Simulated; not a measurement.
## Relaxing TiRu

The calculation used DFT r2SCAN, scalar-relativistic, plane waves, PAW. Settings: 500 eV cutoff, 14×14×14 k-mesh, Gaussian smearing of 0.10 eV, no spin polarisation.

What was changed: biaxial strain in the a-b plane, c and atoms relaxed: +2.0 %.

Input:

```yaml
crystal:
  lattice:
    - [3.1274583827, 0.0, 0.0]
    - [0.0, 3.1274583827, 0.0]
    - [0.0, 0.0, 3.0293420413]
  atoms:
    - { symbol: Ti, position: [0.5, 0.5, 0.5] }
    - { symbol: Ru, position: [0.0, 0.0, 0.0] }
basis:
  ecutwfc: 500
kpoints:
  mp_grid: { grid: [14, 14, 14] }
hamiltonian:
  xc: r2scan
scf:
  occupations: { method: gaussian, width: 0.1 }
output:
  forces: true
  stress: true
  eigenvalues: true
relax:
  adjacent_minimum: "off"
  f_tol: 0.008
  max_steps: 40
  cell: { stress_tol: 0.05, fix: [a, b, gamma] }
```

F is the free energy. Steps run on the plane waves of an earlier cell, but the last one, and at times one on the way, on a freshly chosen basis, so a repeated geometry can differ a little in energy. The held parts of the cell keep their stress, so P needn't end at zero.

Steps:

```
step F − F(1) (eV) largest force component (eV/Å) V (Å³/atom) P (GPa)
   1         0.0000                           0.000       14.815    -5.79
   2         0.0003                           0.000       14.896    -6.93
   3        -0.0002                           0.000       14.847    -6.25
   4        -0.0002                           0.000       14.847    -6.25
```

Relaxed structure:

```xyz
2
Lattice="3.1275 0.0000 0.0000 0.0000 3.1275 0.0000 0.0000 0.0000 3.0359" Properties=species:S:1:pos:R:3 pbc="T T T"
Ti    1.5637    1.5637    1.5180
Ru    0.0000    0.0000    0.0000
```

Symmetry: P4/mmm, No. 123, tetragonal system. The conventional cell has a = 3.127 Å, b = 3.127 Å, c = 3.036 Å, α = 90.00°, β = 90.00°, γ = 90.00°. Ti (site symmetry 4/mmm) has 8 Ru at 2.68 Å and 2 Ti at 3.04 Å as nearest neighbours. Ru (site symmetry 4/mmm) is surrounded by 8 Ti at 2.68 Å and 2 Ru at 3.04 Å.

The run converged. The run took roughly 80 core-seconds.